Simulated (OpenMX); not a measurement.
# Bi (C2/m) in OpenMX: further runs

Runs on Bi. Level: PBE. Tasks: single point.

Everything below comes from runs of OpenMX 3.8.5. Logs are shortened: lines on timing, memory, paths and dates and some standing lists are left out, and cuts for length are marked.

### 1 The crystal as given

It takes space group C2/m (No. 12, monoclinic). The conventional cell has a = 6.686 Å, b = 6.004 Å, c = 3.219 Å, α = 90.00°, β = 112.04°, γ = 90.00°. Bi (site symmetry m) has 6 Bi at 3.08 to 3.30 Å as nearest neighbours.

This isn't the form of Bi at room conditions, which is rhombohedral.

### 2 Single point, PBE

Bi.dat

```
System.CurrrentDirectory             ./
System.Name                          Bi
DATA.PATH                            ./DFT_DATA13
level.of.stdout                      1
level.of.fileout                     1
Species.Number                       1
<Definition.of.Atomic.Species
  Bi  Bi8.0-s3p2d2f1         Bi_PBE13
Definition.of.Atomic.Species>

Atoms.Number                         2
Atoms.SpeciesAndCoordinates.Unit     FRAC
<Atoms.SpeciesAndCoordinates
    1  Bi    0.7530610000    0.7530610000    0.8573820000   7.500  7.500
    2  Bi    0.2469390000    0.2469390000    0.1426180000   7.500  7.500
Atoms.SpeciesAndCoordinates>

Atoms.UnitVectors.Unit               Ang
<Atoms.UnitVectors
     3.3430675461   -3.0018992866    0.0000000000
     3.3430675461    3.0018992866    0.0000000000
    -1.2076630007    0.0000000000    2.9836650592
Atoms.UnitVectors>

scf.XcType                           GGA-PBE
scf.SpinPolarization                 off
scf.ElectronicTemperature            580.226
scf.energycutoff                     500.0
scf.maxIter                          100
scf.EigenvalueSolver                 band
scf.Kgrid                            5 5 7
scf.Mixing.Type                      rmm-diisk
scf.Init.Mixing.Weight               0.05
scf.Min.Mixing.Weight                0.001
scf.Max.Mixing.Weight                0.3
scf.Mixing.History                   25
scf.Mixing.StartPulay                8
scf.criterion                        1.0e-8
scf.stress.tensor                    on
MD.Type                              nomd
```

Potentials or basis: OpenMX 2013 PBE set, Bi8.0-s3p2d2f1, grid cutoff 500 Ry.

Launch:

```bash
$ openmx Bi.dat -nt 1 > Bi.std
```

Bi.out:

```text
Required cutoff energy (Ryd) for 3D-grids = 500.0000
      Used cutoff energy (Ryd) for 3D-grids = 535.0536, 535.0536, 496.7317
  Num. of grids of a-, b-, and c-axes = 60, 60, 40

  Num.Grid1.    60
  Num.Grid2.    60
  Num.Grid3.    40

  Cell_Volume =    404.126975468248 (Bohr^3)
  GridVol     =      0.002806437330 (Bohr^3)
  Cell vectors (bohr) of the grid cell (gtv)
    gtv_a =  0.105291360391, -0.094546118283,  0.000000000000
    gtv_b =  0.105291360391,  0.094546118283,  0.000000000000
    gtv_c = -0.057053803947,  0.000000000000,  0.140957735090
    |gtv_a| =  0.141510561639
    |gtv_b| =  0.141510561639
    |gtv_c| =  0.152066497383

***********************************************************

***********************************************************
                  SCF history at MD= 1
***********************************************************

   SCF=   1  NormRD=  1.000000000000  Uele= -22.783149643078
   SCF=   2  NormRD=  0.583283441878  Uele= -22.825205715186
   SCF=   3  NormRD=  0.527735591058  Uele= -22.876137272461
   SCF=   4  NormRD=  0.330192593382  Uele= -23.057781354664
   SCF=   5  NormRD=  0.208667177114  Uele= -23.167986601643
   SCF=   6  NormRD=  0.133311114783  Uele= -23.234916894798
   SCF=   7  NormRD=  0.086194782028  Uele= -23.275581862455
   SCF=   8  NormRD=  0.056456312115  Uele= -23.300289479503
   SCF=   9  NormRD=  0.005042327063  Uele= -23.339026837318
   SCF=  10  NormRD=  0.000645748900  Uele= -23.338443900439
   SCF=  11  NormRD=  0.000192023516  Uele= -23.338484411748
   SCF=  12  NormRD=  0.000009273236  Uele= -23.338445899895
   SCF=  13  NormRD=  0.000002938548  Uele= -23.338444938711
   SCF=  14  NormRD=  0.000000284049  Uele= -23.338445020958
   SCF=  15  NormRD=  0.000000021778  Uele= -23.338445116902
   SCF=  16  NormRD=  0.000000000761  Uele= -23.338445121208

***********************************************************
        Total energy (Hartree) at MD = 1
***********************************************************

  Uele.        -23.338445121208

  Ukin.         78.763093692278
  UH0.       -1752.148620142248
  UH1.           0.003691301040
  Una.         -65.966075527238
  Unl.         -11.465736321812
  Uxc0.        -15.286204124324
  Uxc1.        -15.286204124324
  Ucore.      1629.547475104409
  Uhub.          0.000000000000
  Ucs.           0.000000000000
  Uzs.           0.000000000000
  Uzo.           0.000000000000
  Uef.           0.000000000000
  UvdW           0.000000000000
  Utot.       -151.838580142218

  Note:
[... 19 lines left out ...]
  (see also PRB 72, 045121(2005) for the energy contributions)

  Chemical potential (Hartree)      -0.152781279693

***********************************************************
           Eigenvalues (Hartree) of SCF KS-eq.
***********************************************************

   Chemical Potential (Hatree) =  -0.15278127969281
   Number of States            =  30.00000000000004
   Eigenvalues
              Up-spin           Down-spin

   kloop=0
   k1=  -0.40000 k2=  -0.40000 k3=  -0.42857

    1   -0.98838944797118  -0.98838944797118
    2   -0.98578281796279  -0.98578281796279
    3   -0.98503435223202  -0.98503435223202
    4   -0.98354026468595  -0.98354026468595
    5   -0.98327175459048  -0.98327175459048
    6   -0.98250648597165  -0.98250648597165
[... 14 lines left out ...]
   21    0.22996823184895   0.22996823184895
   22    0.23857976558699   0.23857976558699
   [... 30 higher levels ...]

   kloop=1
   k1=  -0.40000 k2=  -0.40000 k3=  -0.28571

    1   -0.98809526652779  -0.98809526652779
    2   -0.98566066976206  -0.98566066976206
    3   -0.98421685270309  -0.98421685270309
    4   -0.98336187457851  -0.98336187457851
    5   -0.98253225980039  -0.98253225980039
    6   -0.98230436633733  -0.98230436633733
[... 14 lines left out ...]
   21    0.23594205028189   0.23594205028189
   22    0.27511506967725   0.27511506967725
   [... 30 higher levels ...]

   [... 85 further k-points ...]

   kloop=87
   k1=   0.00000 k2=  -0.00000 k3=   0.00000

    1   -0.99263961246397  -0.99263961246397
    2   -0.99051178705400  -0.99051178705400
    3   -0.98814535287030  -0.98814535287030
    4   -0.98671805941548  -0.98671805941548
    5   -0.98189297311259  -0.98189297311259
    6   -0.98057349044604  -0.98057349044604
[... 14 lines left out ...]
   21    0.18650002400768   0.18650002400768
   22    0.20450620218650   0.20450620218650
   [... 30 higher levels ...]

***********************************************************
                   Mulliken populations
***********************************************************

  Total spin moment (muB)   0.000000000

                    Up spin      Down spin     Sum           Diff
      1   Bi      7.500000000  7.500000000  15.000000000   0.000000000
      2   Bi      7.500000000  7.500000000  15.000000000   0.000000000

 Sum of MulP: up   =    15.00000 down          =    15.00000
              total=    30.00000 ideal(neutral)=    30.00000

  Decomposed Mulliken populations

    1   Bi          Up spin      Down spin     Sum           Diff
            multiple
  s           0    0.959374736  0.959374736   1.918749472   0.000000000
   sum over m      0.959374736  0.959374736   1.918749472   0.000000000
  s           1    0.020002567  0.020002567   0.040005134   0.000000000
   sum over m      0.020002567  0.020002567   0.040005134   0.000000000
  s           2   -0.000820812 -0.000820812  -0.001641623   0.000000000
   sum over m     -0.000820812 -0.000820812  -0.001641623   0.000000000
   sum over m+mul  0.978556491  0.978556491   1.957112982   0.000000000
  px          0    0.404432636  0.404432636   0.808865273   0.000000000
  py          0    0.391814034  0.391814034   0.783628067   0.000000000
  pz          0    0.381931515  0.381931515   0.763863031   0.000000000
   sum over m      1.178178185  1.178178185   2.356356371   0.000000000
  px          1   -0.006118078 -0.006118078  -0.012236155   0.000000000
  py          1   -0.008235539 -0.008235539  -0.016471079   0.000000000
  pz          1   -0.012357176 -0.012357176  -0.024714351   0.000000000
   sum over m     -0.026710793 -0.026710793  -0.053421585   0.000000000
   sum over m+mul  1.151467393  1.151467393   2.302934786   0.000000000
  d3z^2-r^2   0    0.999544228  0.999544228   1.999088456   0.000000000
  dx^2-y^2    0    0.998919980  0.998919980   1.997839960   0.000000000
  dxy         0    0.999251765  0.999251765   1.998503531   0.000000000
  dxz         0    0.999244094  0.999244094   1.998488188   0.000000000
  dyz         0    0.999288488  0.999288488   1.998576975   0.000000000
   sum over m      4.996248555  4.996248555   9.992497110   0.000000000
  d3z^2-r^2   1    0.053294081  0.053294081   0.106588162   0.000000000
  dx^2-y^2    1    0.055463508  0.055463508   0.110927016   0.000000000
  dxy         1    0.048883137  0.048883137   0.097766273   0.000000000
  dxz         1    0.052505665  0.052505665   0.105011329   0.000000000
  dyz         1    0.049213957  0.049213957   0.098427915   0.000000000
   sum over m      0.259360347  0.259360347   0.518720694   0.000000000
   sum over m+mul  5.255608902  5.255608902  10.511217804   0.000000000
  f5z^2-3r^2  0    0.018013027  0.018013027   0.036026053   0.000000000
  f5xz^2-xr^2 0    0.019424636  0.019424636   0.038849272   0.000000000
  f5yz^2-yr^2 0    0.016152789  0.016152789   0.032305579   0.000000000
  fzx^2-zy^2  0    0.019877970  0.019877970   0.039755941   0.000000000
  fxyz        0    0.009993758  0.009993758   0.019987516   0.000000000
  fx^3-3*xy^2 0    0.013409773  0.013409773   0.026819545   0.000000000
  f3yx^2-y^3  0    0.017495261  0.017495261   0.034990522   0.000000000
   sum over m      0.114367214  0.114367214   0.228734428   0.000000000
   sum over m+mul  0.114367214  0.114367214   0.228734428   0.000000000

    2   Bi          Up spin      Down spin     Sum           Diff
            multiple
  s           0    0.959374736  0.959374736   1.918749472   0.000000000
   sum over m      0.959374736  0.959374736   1.918749472   0.000000000
  s           1    0.020002567  0.020002567   0.040005134   0.000000000
   sum over m      0.020002567  0.020002567   0.040005134   0.000000000
  s           2   -0.000820812 -0.000820812  -0.001641623   0.000000000
   sum over m     -0.000820812 -0.000820812  -0.001641623   0.000000000
   sum over m+mul  0.978556491  0.978556491   1.957112982   0.000000000
  px          0    0.404432636  0.404432636   0.808865273   0.000000000
  py          0    0.391814034  0.391814034   0.783628067   0.000000000
  pz          0    0.381931515  0.381931515   0.763863031   0.000000000
   sum over m      1.178178185  1.178178185   2.356356371   0.000000000
  px          1   -0.006118078 -0.006118078  -0.012236155   0.000000000
  py          1   -0.008235539 -0.008235539  -0.016471079   0.000000000
  pz          1   -0.012357176 -0.012357176  -0.024714352   0.000000000
   sum over m     -0.026710793 -0.026710793  -0.053421585   0.000000000
   sum over m+mul  1.151467393  1.151467393   2.302934786   0.000000000
  d3z^2-r^2   0    0.999544228  0.999544228   1.999088456   0.000000000
  dx^2-y^2    0    0.998919980  0.998919980   1.997839960   0.000000000
  dxy         0    0.999251765  0.999251765   1.998503531   0.000000000
  dxz         0    0.999244094  0.999244094   1.998488187   0.000000000
  dyz         0    0.999288488  0.999288488   1.998576975   0.000000000
   sum over m      4.996248555  4.996248555   9.992497110   0.000000000
  d3z^2-r^2   1    0.053294081  0.053294081   0.106588162   0.000000000
  dx^2-y^2    1    0.055463508  0.055463508   0.110927015   0.000000000
  dxy         1    0.048883137  0.048883137   0.097766273   0.000000000
  dxz         1    0.052505665  0.052505665   0.105011329   0.000000000
  dyz         1    0.049213957  0.049213957   0.098427915   0.000000000
   sum over m      0.259360347  0.259360347   0.518720694   0.000000000
   sum over m+mul  5.255608902  5.255608902  10.511217804   0.000000000
  f5z^2-3r^2  0    0.018013027  0.018013027   0.036026053   0.000000000
  f5xz^2-xr^2 0    0.019424636  0.019424636   0.038849272   0.000000000
  f5yz^2-yr^2 0    0.016152789  0.016152789   0.032305579   0.000000000
  fzx^2-zy^2  0    0.019877970  0.019877970   0.039755941   0.000000000
  fxyz        0    0.009993758  0.009993758   0.019987516   0.000000000
  fx^3-3*xy^2 0    0.013409773  0.013409773   0.026819545   0.000000000
  f3yx^2-y^3  0    0.017495261  0.017495261   0.034990521   0.000000000
   sum over m      0.114367214  0.114367214   0.228734428   0.000000000
   sum over m+mul  0.114367214  0.114367214   0.228734428   0.000000000

***********************************************************
       xyz-coordinates (Ang) and forces (Hartree/Bohr)
***********************************************************

<coordinates.forces
  2
    1    Bi     3.99964   0.00000   2.55814  -0.002891683116  0.000000021620 -0.003117684447
    2    Bi     1.47883   0.00000   0.42552   0.002891683116 -0.000000021621  0.003117684447
coordinates.forces>

***********************************************************
       Fractional coordinates of the final structure
***********************************************************

     1     Bi     0.75306100000000   0.75306100000000   0.85738200000000
     2     Bi     0.24693900000000   0.24693900000000   0.14261800000000
```

It took 4.3 min on 1 thread of Intel Xeon 6975P-C (Granite Rapids), shared host; peak memory 1.6 GiB.

Results:

```yaml
Free_energy: -4131.7452 eV
Pressure: 9.6 GPa
Largest_force: 0.219 eV/Å
Band_gap_on_the_k_mesh: none (metal or under the smearing width)
```

Forces in eV/Å, atoms in the order of the input:
```
Bi  -0.149  0.000 -0.160
Bi   0.149  0.000  0.160
```

Levels at points of the mesh, in eV from the Fermi level:
```
           k point  band 12  band 13  band 14  band 15  band 16  band 17  band 18  band 19
(0.00, 0.00, 0.00)    -8.89    -3.59    -3.27     2.67     3.44     4.22     4.71     4.90
```

Caveat: spin-orbit coupling is left out, which moves the levels of the heavy elements; the basis of atomic orbitals isn't converged, which shifts pressures, moduli and gaps.

(Part 1 of 3 ends here.)
